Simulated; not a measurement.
InAg:

```
In Ag
1.0
     3.46479    0.00000    0.00000
     0.00000    3.46479    0.00000
     0.00000    0.00000    3.46479
In Ag
1 1
Direct
  0.50000 0.50000 0.50000
  0.00000 0.00000 0.00000
```

The cell comes from a database or a generator and needn't be the stable form of this composition.

| Quantity | Value |
| --- | --- |
| Program | unnamed code |
| Task | relaxation of cell and atoms |
| Functional | HF |
| Potentials or basis | built-in PAW |
| Cutoff | 420 eV (not typed: the program's choice for these potentials) |
| k mesh | 4 × 4 × 4 |
| Occupations | fermi-dirac, width 0.05 eV |
| Spin | no spin polarisation |

At the start: volume 20.80 Å³/atom.

**Question.** Where does the relaxation end?

**Answer.** It ends after 7 steps and the volume is 24.12 Å³/atom (+16.0 %); space group Pm-3m (No. 221, to 0.05 Å).

The path:
```csv
step,energy change (eV),largest force (eV/Å),volume (Å³)
1,0.0000,0.0000,41.59
2,-0.1570,0.0000,47.98
3,-0.1570,0.0000,48.26
4,-0.1569,0.0000,48.38
5,-0.1673,0.0000,48.38
6,-0.1676,0.0000,48.23
7,-0.1672,0.0000,48.23
```

Final structure:
```
In Ag
1.0
     3.64015    0.00000    0.00000
     0.00000    3.64015    0.00000
     0.00000    0.00000    3.64015
In Ag
1 1
Direct
  0.50000 0.50000 0.50000
  0.00000 0.00000 0.00000
```

Caveat: the k mesh is coarse (spacing up to 0.45 Å⁻¹), so the values aren't converged, least of all with exact exchange; the volume moved by over 15 %; the plane-wave basis is chosen anew once the cell has moved, so the energies of steps on either side of that aren't comparable; the PAW data sets come from PBE, with cores solved anew for the run's functional, which leaves a small shift of forces and pressure.

Timing: the HF cell relaxation behind this (2 atoms in its input) took 50 s on one NVIDIA H100 GPU, with 2 threads of AMD EPYC 7R13 (Zen 3). The host was shared with other jobs. The program was a development build.
